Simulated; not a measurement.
TaRu: frozen-core PAW against all-electron methods

```
CELL_PARAMETERS angstrom
3.05300 0.00000 0.00000
0.00000 3.05300 0.00000
0.00000 0.00000 3.38900
ATOMIC_POSITIONS crystal
Ta 0.50000 0.50000 0.50000
Ru 0.00000 0.00000 0.00000
```

Atoms are numbered in the order listed.

The cell is COD entry 1523017, as deposited and not checked against the literature; nothing was relaxed.

Spin polarisation is left out, and whether a magnetic state lies lower isn't shown here.

Spin–orbit coupling is left out, though it moves levels of the heavy atoms by tenths of an eV or more.

Levels of theory: DFT, PBE, PAW with the program's default frozen-core files, scalar-relativistic; DFT, PBE, all-electron PAW with datasets made for the crystal, scalar-relativistic; DFT, PBE, all-electron LAPW, scalar-relativistic.

For PAW: a Γ-centred 11×11×10 k mesh, Fermi–Dirac smearing of 0.05 eV, cutoff 420 eV, no spin polarisation. The crystal-made all-electron datasets (AE datasets) take a cutoff of 260 eV at this cell. LAPW targets a basis error of 0.5 meV/atom. The runs share mesh, smearing and spin set-up. Plane-wave (PAW) pressures include the program's estimate of the Pulay term.

Stress and pressure are positive in compression.

No spin–orbit coupling: at heavy atoms the gradients can be off by tens of per cent for that reason.

In a metal, gradients converge slowly with the k mesh: the values move by tens of per cent from one mesh to another, at times in sign, so only the comparison on one mesh counts.

Levels count from the Fermi level.

| quantity | PAW | AE datasets | LAPW |
| --- | --- | --- | --- |
| pressure (GPa) | ? | 3.44 | 3.44 |
| stress xx (GPa) | ? | 3.11 | 3.11 |
| stress zz (GPa) | ? | 4.10 | 4.10 |
| highest filled level at Z (eV) | -0.848 | -0.847 | -0.847 |
| lowest empty level at Z (eV) | 0.059 | 0.060 | 0.060 |
| highest filled level at M (eV) | -4.549 | -4.548 | -4.548 |
| lowest empty level at M (eV) | 0.268 | 0.268 | 0.268 |
| highest filled level at X (eV) | -0.666 | -0.667 | -0.667 |
| lowest empty level at X (eV) | 0.485 | 0.483 | 0.483 |
| field gradient Vzz at Ta1 (10²¹ V/m²) | 1.85 | 1.75 | – |
| field gradient Vzz at Ru2 (10²¹ V/m²) | 1.81 | 1.94 | – |

Task: Give the missing entry: row "stress xx (GPa)", column "PAW".

Result: 3.03.

Task: What belongs in the row "stress zz (GPa)", column "PAW"?

Result: 3.99.

Task: What belongs in the row "pressure (GPa)", column "PAW"?

Result: 3.35.

Cost: 3 timed runs behind this (inputs of 2 atoms) took 27 s to 1.7 min of wall time each, on one thread of Arm Neoverse V1. Launch command: `dft run input.yaml --threads 1 --pin off --max-ram 2048MiB --backend cpu --events-out ev --progress --plain --runs-dir out`. The hosts were shared with other jobs. The program was a development build.
